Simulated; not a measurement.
Input file:

```yaml
crystal:
  lattice:
    - [2.6559100295, 0.0, 0.0]
    - [0.0, 2.6559100295, 0.0]
    - [0.0, 0.0, 2.6559100295]
  atoms:
    - { symbol: Be, position: [0.0, 0.0, 0.0] }
    - { symbol: Co, position: [0.5, 0.5, 0.5], spin: 0.56 }
basis:
  ecutwfc: 500
kpoints:
  mp_grid: { grid: [16, 16, 16] }
hamiltonian:
  xc: r2scan
scf:
  occupations: { method: gaussian, width: 0.1 }
output:
  forces: true
  stress: true
  eigenvalues: true
  populations: true
magnetization:
  spin_polarized: true
```

Run as
```bash
dft run input.yaml --threads 1 --pin off --max-ram 2560MiB --backend cpu --events-out ev --progress --plain --runs-dir out
```

The calculation used DFT r2SCAN, scalar-relativistic, plane waves, PAW.

From the run's log, abridged (iterations and final results):

```
SCF iter   1: F=—  HF=-5224.764146 eV  |F-HF|=—  |Δ(HF+E_count)|=         —  Δρ=8.17e-2 (↑5.21e-2 ↓8.17e-2) dr2=2.13e0  dr2_τ=2.13e-2  dr2_m=5.11e-2  M=0.613 μB ∫|m|=0.677 μB  β_m=1.00  ethr=3.10e-3  ⟨swp⟩=4.9  Hψ=22974  notcnv=0
Mixer restart at iter 1: flushing history
SCF iter   2: F=—  HF=-5224.087675 eV  |F-HF|=—  |Δ(HF+E_count)|=   6.76e-1  Δρ=1.27e-2 (↑1.09e-2 ↓1.27e-2) dr2=4.25e-2  dr2_τ=1.18e-2  dr2_m=3.36e-3  M=0.608 μB ∫|m|=0.720 μB  β_m=1.00  ethr=3.10e-3  ⟨swp⟩=2.6  Hψ=10772  notcnv=0  defer=60  κ⁻¹=1.0e0(r=1)
SCF iter   3: F=—  HF=-5224.466798 eV  |F-HF|=—  |Δ(HF+E_count)|=         —  Δρ=2.67e-2 (↑2.67e-2 ↓8.98e-3) dr2=4.01e-2  dr2_τ=1.14e-3  dr2_m=4.39e-2  M=0.707 μB ∫|m|=0.873 μB  β_m=1.00  ethr=2.24e-4  ⟨swp⟩=2.1  Hψ=8237  notcnv=0  defer=59
Mixer restart at iter 3: flushing history
SCF iter   4: F=—  HF=-5224.753524 eV  |F-HF|=—  |Δ(HF+E_count)|=   2.87e-1  Δρ=8.85e-3 (↑8.85e-3 ↓4.72e-3) dr2=1.41e-2  dr2_τ=5.19e-4  dr2_m=1.44e-3  M=0.712 μB ∫|m|=0.907 μB  β_m=1.00  ethr=2.11e-4  ⟨swp⟩=2.1  Hψ=8349  notcnv=0  defer=59  κ⁻¹=1.0e0(r=1)
SCF iter   5: F=—  HF=-5224.970065 eV  |F-HF|=—  |Δ(HF+E_count)|=   2.17e-1  Δρ=6.66e-3 (↑4.98e-3 ↓6.66e-3) dr2=1.83e-2  dr2_τ=1.08e-4  dr2_m=1.59e-4  M=0.700 μB ∫|m|=0.916 μB  β_m=1.00  ethr=7.44e-5  ⟨swp⟩=2.3  Hψ=10355  notcnv=0  defer=56  κ⁻¹=5.4e-2(r=2)
SCF iter   6: F=—  HF=-5224.802011 eV  |F-HF|=—  |Δ(HF+E_count)|=   1.68e-1  Δρ=9.24e-3 (↑8.28e-3 ↓9.24e-3) dr2=3.57e-2  dr2_τ=1.71e-4  dr2_m=1.21e-4  M=0.713 μB ∫|m|=0.920 μB  β_m=1.00  ethr=7.44e-5  ⟨swp⟩=2.1  Hψ=9283  notcnv=0  defer=55  κ⁻¹=1.7e-2(r=3)
SCF iter   7: F=—  HF=-5225.125379 eV  |F-HF|=—  |Δ(HF+E_count)|=   3.23e-1  Δρ=3.95e-3 (↑3.95e-3 ↓2.79e-3) dr2=7.19e-3  dr2_τ=1.06e-5  dr2_m=8.02e-5  M=0.683 μB ∫|m|=0.907 μB  β_m=1.00  ethr=7.44e-5  ⟨swp⟩=2.1  Hψ=10083  notcnv=0  defer=58  κ⁻¹=4.5e-4(r=4)
SCF iter   8: F=—  HF=-5225.152771 eV  |F-HF|=—  |Δ(HF+E_count)|=   2.74e-2  Δρ=1.58e-3 (↑7.28e-4 ↓1.58e-3) dr2=8.00e-4  dr2_τ=1.86e-6  dr2_m=4.55e-5  M=0.677 μB ∫|m|=0.904 μB  β_m=1.00  ethr=3.79e-5  ⟨swp⟩=2.4  Hψ=9721  notcnv=0  defer=60  κ⁻¹=2.5e-4(r=5)
SCF iter   9: F=—  HF=-5225.155759 eV  |F-HF|=—  |Δ(HF+E_count)|=   2.99e-3  Δρ=4.40e-4 (↑4.40e-4 ↓1.94e-4) dr2=4.56e-5  dr2_τ=4.30e-7  dr2_m=6.73e-6  M=0.673 μB ∫|m|=0.903 μB  β_m=1.00  ethr=4.21e-6  ⟨swp⟩=2.1  Hψ=6769  notcnv=0  defer=61  κ⁻¹=8.5e-5(r=6)
SCF iter  10: F=—  HF=-5225.156070 eV  |F-HF|=—  |Δ(HF+E_count)|=   3.11e-4  Δρ=1.60e-4 (↑1.60e-4 ↓1.60e-4) dr2=1.36e-5  dr2_τ=8.07e-8  dr2_m=7.22e-8  M=0.673 μB ∫|m|=0.905 μB  β_m=1.00  ethr=2.40e-7  ⟨swp⟩=2.2  Hψ=7316  notcnv=0  defer=61  κ⁻¹=9.3e-6(r=7)
SCF iter  11: F=—  HF=-5225.156267 eV  |F-HF|=—  |Δ(HF+E_count)|=   1.97e-4  Δρ=8.49e-5 (↑8.49e-5 ↓7.01e-5) dr2=1.11e-7  dr2_τ=1.80e-8  dr2_m=9.47e-7  M=0.672 μB ∫|m|=0.905 μB  β_m=1.00  ethr=7.18e-8  ⟨swp⟩=2.0  Hψ=7804  notcnv=0  defer=61  κ⁻¹=4.9e-6(r=8)
SCF iter  12: F=—  HF=-5225.156272 eV  |F-HF|=—  |Δ(HF+E_count)|=   5.04e-6  Δρ=5.75e-5 (↑5.75e-5 ↓3.02e-5) dr2=8.04e-7  dr2_τ=2.88e-9  dr2_m=6.42e-8  M=0.672 μB ∫|m|=0.904 μB  β_m=1.00  ethr=5.83e-10  ⟨swp⟩=3.0  Hψ=9407  notcnv=0  defer=61  κ⁻¹=8.5e-7(r=8)
SCF iter  13: F=—  HF=-5225.156273 eV  |F-HF|=—  |Δ(HF+E_count)|=   9.65e-7  Δρ=4.49e-5 (↑4.49e-5 ↓3.37e-5) dr2=7.27e-7  dr2_τ=1.99e-9  dr2_m=1.14e-8  M=0.672 μB ∫|m|=0.904 μB  β_m=1.00  ethr=5.83e-10  ⟨swp⟩=2.0  Hψ=6790  notcnv=0  defer=61  κ⁻¹=9.1e-8(r=8)
SCF iter  14: F=—  HF=-5225.156276 eV  |F-HF|=—  |Δ(HF+E_count)|=   3.02e-6  Δρ=6.08e-6 (↑4.23e-6 ↓6.08e-6) dr2=2.77e-9  dr2_τ=1.30e-10  dr2_m=3.30e-10  M=0.672 μB ∫|m|=0.905 μB  β_m=1.00  ethr=5.83e-10  ⟨swp⟩=2.1  Hψ=7840  notcnv=0  defer=61  κ⁻¹=9.0e-8(r=8)
SCF iter  15: F=—  HF=-5225.156276 eV  |F-HF|=—  |Δ(HF+E_count)|=   3.58e-8  Δρ=3.31e-6 (↑2.40e-6 ↓3.31e-6) dr2=2.13e-9  dr2_τ=7.86e-11  dr2_m=5.39e-10  M=0.672 μB ∫|m|=0.905 μB  β_m=1.00  ethr=1.46e-11  ⟨swp⟩=2.4  Hψ=7934  notcnv=0  defer=61  κ⁻¹=8.5e-8(r=8)
SCF iter  16: F=—  HF=-5225.156276 eV  |F-HF|=—  |Δ(HF+E_count)|=   8.97e-8  Δρ=1.04e-6 (↑1.04e-6 ↓8.87e-7) dr2=4.19e-10  dr2_τ=1.07e-11  dr2_m=8.20e-12  M=0.672 μB ∫|m|=0.905 μB  β_m=1.00  ethr=1.12e-11  ⟨swp⟩=2.0  Hψ=7635  notcnv=0  defer=61  κ⁻¹=8.5e-8(r=8)
SCF iter  17: F=-5225.156276 eV  HF=-5225.156276 eV  |F-HF|=1.80e-8  |Δ(HF+E_count)|=   4.56e-8  Δρ=7.27e-6 (↑5.53e-6 ↓7.27e-6) dr2=2.24e-8  dr2_τ=3.47e-11  dr2_m=1.87e-10  M=0.672 μB ∫|m|=0.905 μB  ethr=2.20e-12  ⟨swp⟩=1.7  Hψ=14872  notcnv=0
SCF 1 converged in 17 iterations: F = -5225.156276 eV  dr2 = 2.24e-8
this state was not tested for a lower state beside it, because the mixer in use, unlike msr1, does not test its closes by its own steps (another_mixer; see scf.mixing.algorithm and scf.lower_state_search)
SCF converged after 17 iterations
Magnetization: 0.6719 μB (9.8359 up, 9.1641 down)
Absolute magnetization: 0.9048 μB (∫|ρ↑−ρ↓|, with the PAW one-centre terms)
Spin contamination: 0.0205 ħ² per cell (⟨S²⟩ above its minimum at these occupations)
Per-site moments (μB) at R_I (Å): [(-0.05939618, 0.94878529), (0.78248135, 0.94878529)]
Free energy (F): -5225.156276 eV
Harris-Foulkes:  -5225.156276 eV  (|F-HF|=1.80e-8)
Internal energy: -5225.147063 eV  (E = F + TS)
E sigma→0 (E₀):  -5225.151670 eV
Entropy (-TS):   -0.009213 eV (-4.607 meV/atom)
Fermi energy:    13.468644 eV
--- Per-component energies (eV) ---
  E_band       = -327.818453
  E_kinetic    = 475.385101
  E_local      = -3478.867920  (includes V_loc(G=0)·N_el)
  E_nonlocal   = 461.037836
  E_hartree    = 1480.769961
  E_xc         = -176.401704
  E_vxc        = -252.483214  (∫ρ·V_xc dr)
  E_paw        = -1585.313729  (= ΣΔE_a)
  E_vpaw       = -510.351815  (= ΣTr[D̂ρ^β])
  E_aug_tail   = 0.000041  (compensation charges beyond the density's cutoff)
  E_vtau       = 15.909978  (kinetic-family band-sum trace: ∫τ·v_τ [+ j·A + Jᵃ·Aᵃ] dr)
  E_ewald      = -2401.449415
  E_core_change = -0.307233  (= ΣΔE_core)
  E_smearing   = -0.009213  (= −TS)
--- Forces (eV/Å), atoms counted from 1 ---
  atom   1  Be     0.00000000     0.00000000     0.00000000
  atom   2  Co     0.00000000     0.00000000     0.00000000
--- Stress (GPa, compression-positive) ---
      -15.616435       0.000000       0.000000
        0.000000     -15.616435       0.000000
        0.000000       0.000000     -15.616435
  P = ⅓ Tr σ = -15.6164 GPa (-156.164 kbar)
--- Band table (eV; the first three rows and the last of 330) ---
  k-point 0 ↑: bands = ["-85.2027", "-46.9855", "-46.9855", "-46.9855", "3.5484", "10.4350", "10.4350", "12.6223", "12.6223", "12.6223", "21.3076", "21.3076", "21.3076", "28.3418"]
  k-point 1 ↑: bands = ["-85.2024", "-46.9890", "-46.9852", "-46.9852", "3.6297", "10.4450", "10.4514", "12.5747", "12.5747", "12.6256", "20.7814", "21.4343", "21.4343", "28.3564"]
  k-point 2 ↑: bands = ["-85.2015", "-46.9990", "-46.9844", "-46.9844", "3.8714", "10.4669", "10.4984", "12.4437", "12.4437", "12.6351", "19.5726", "21.8026", "21.8026", "28.4000"]
  k-point 164 ↓: bands = ["-83.9829", "-45.8751", "-45.8751", "-45.8751", "9.8074", "9.8074", "9.8074", "14.5618", "14.5618", "19.9060", "19.9060", "19.9060", "20.7394", "20.7394"]
--- Löwdin populations: 2 sites ---
  site symbol q [e]    m [muB]
     0     Be      1.0503    -0.0189
     1     Co     17.1850     0.7700
  spilling = 0.040248 (of n_electrons = 19.000000)
```

The calculation finished and met its thresholds.

The run took 27 s on 1 thread of Arm Neoverse V1, with other jobs on the host, peak memory 0.41 GiB.

The state reached may not be the lowest one.